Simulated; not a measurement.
## Stress against strain in IrO$_{2}$

```
CELL_PARAMETERS angstrom
4.49900 0.00000 0.00000
0.00000 4.49900 0.00000
0.00000 0.00000 3.14600
ATOMIC_POSITIONS crystal
Ir 0.00000 0.00000 0.00000
Ir 0.50000 0.50000 0.50000
O 0.31100 0.31100 0.00000
O 0.18900 0.81100 0.50000
O 0.68900 0.68900 0.00000
O 0.81100 0.18900 0.50000
```

Atom numbers follow the list: Ir1, Ir2, O3, O4, O5, O6.

The geometry is COD entry 1538153, unchecked; take it as a test cell. It is an old determination, and later ones may differ.

No spin–orbit coupling, which matters for the heavy atoms here.

The calculation used DFT, PBE, all-electron LAPW, scalar-relativistic.

Settings: a Γ-centred 8×8×11 k mesh, Fermi–Dirac smearing of 0.05 eV, basis error target 0.5 meV/atom, no spin polarisation.

The strain is applied along the Cartesian axes of the cell as listed (the other components stay zero). Fractional coordinates are held (clamped ions).

σ is the change of stress from the unstrained cell, whose pressure is 7.92 GPa (positive in compression); in σ tension is positive, so slopes are stress–strain coefficients at that pressure. In a metal the k mesh adds noise.

Only quantities that a quadratic follows smoothly over the whole series are listed; rougher ones are left out.

```tsv
εxx = εyy	σzz (GPa)	σxx (GPa)
-0.0300	-13.57	-21.83
-0.0200	-8.72	-13.69
-0.0100	-4.21	-6.44
0.0000	0.00	0.00
0.0100	3.91	5.72
0.0300	10.91	15.28
```

(1) Fit the series and read off the stiffness at zero strain.

(2) One run, at εxx = εyy = 0.0200, is withheld. Predict its row.

Results:

(1) Least-squares fits y = p0 + p1 x + p2 x² to the rows give σzz (GPa): p1 = 408, p2 = -1500; σxx (GPa): p1 = 617, p2 = -3600. So C13 + C23 = 408 GPa and C11 + C12 = 617 GPa, for these axes.

(2) The fits give 7.56, 10.90; the run gave 7.54, 10.79.

Cost: 7 timed runs behind this (inputs of 6 atoms) took 77 s to 3.9 min of wall time each (median 2.3 min), on 2 threads of various Intel Xeon processors. Launch command: `dft run input.yaml --threads 2 --pin off --max-ram 6144MiB --backend cpu --events-out ev --progress --plain --runs-dir out`. The hosts were shared with other jobs. The program was a development build.
